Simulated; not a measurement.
**NaAuC$_{2}$: what symmetry allows forces and stress to be**

```
CELL_PARAMETERS angstrom
3.73281 -0.03811 -0.01791
-0.03811 3.73281 0.01791
-0.02466 0.02466 5.19993
ATOMIC_POSITIONS crystal
Na 0.50236 0.49764 0.48971
C 0.00272 0.99728 0.63472
C 0.99106 0.00894 0.38275
Au 0.00386 0.99614 0.99281
```

Theory: DFT PBE, scalar-relativistic, plane waves, PAW.

Settings: cutoff 420 eV, Γ-centred mesh 8×8×6 on the computed 4-atom cell, Gaussian smearing of 0.02 eV; no spin polarisation.

This distorted cell has space group Cm, with 2 operations.

Task: Without a calculation: in which directions can each atom feel a force?

Result: A force must be left unchanged by every operation that keeps its atom in place, so it lies in the space that those operations leave fixed. Atoms that the group maps onto each other feel forces of one size.
```tsv
atom	site symmetry	operations at the site	equivalent to atom	allowed force (Cartesian)
Na1	m	2	1	in the plane normal to (0.71, 0.71, 0.00)
C2	m	2	2	in the plane normal to (0.71, 0.71, 0.00)
C3	m	2	3	in the plane normal to (0.71, 0.71, 0.00)
Au4	m	2	4	in the plane normal to (0.71, 0.71, 0.00)
```

That leaves 8 independent force components of 12, tied by 2 conditions that the forces sum to zero, so 6 remain. A relaxation in this cell that keeps the symmetry moves the atoms in these directions alone.

Task: And the stress tensor?

Result: It must be invariant under the point group, which leaves 4 independent components: xx = yy. Further linear relations between components hold in this frame.

Task: Do the computed values obey this?

Result: Yes. Forces (eV/Å):
```
Na1 -0.045  0.045  0.009
C2  -0.116  0.116 -6.639
C3   0.323 -0.323  3.794
Au4 -0.162  0.162  2.837
```

Stress (GPa, compression positive, xx yy zz yz xz xy): 1.45 1.45 -2.71 0.34 -0.34 0.30. The program imposes the same operations on density, forces and stress, so this confirms the analysis and is no independent test of the calculation.

Spin–orbit coupling is left out, which can shift energies with elements as heavy as these.

Run time: the PBE single point behind this (4 atoms in its input) needed 36 s on one thread (processor not recorded). The command was `dft run input.yaml --threads 1 --pin off --max-ram 1331MiB --backend cpu --events-out ev --progress --plain --runs-dir out`. The program was a development build.
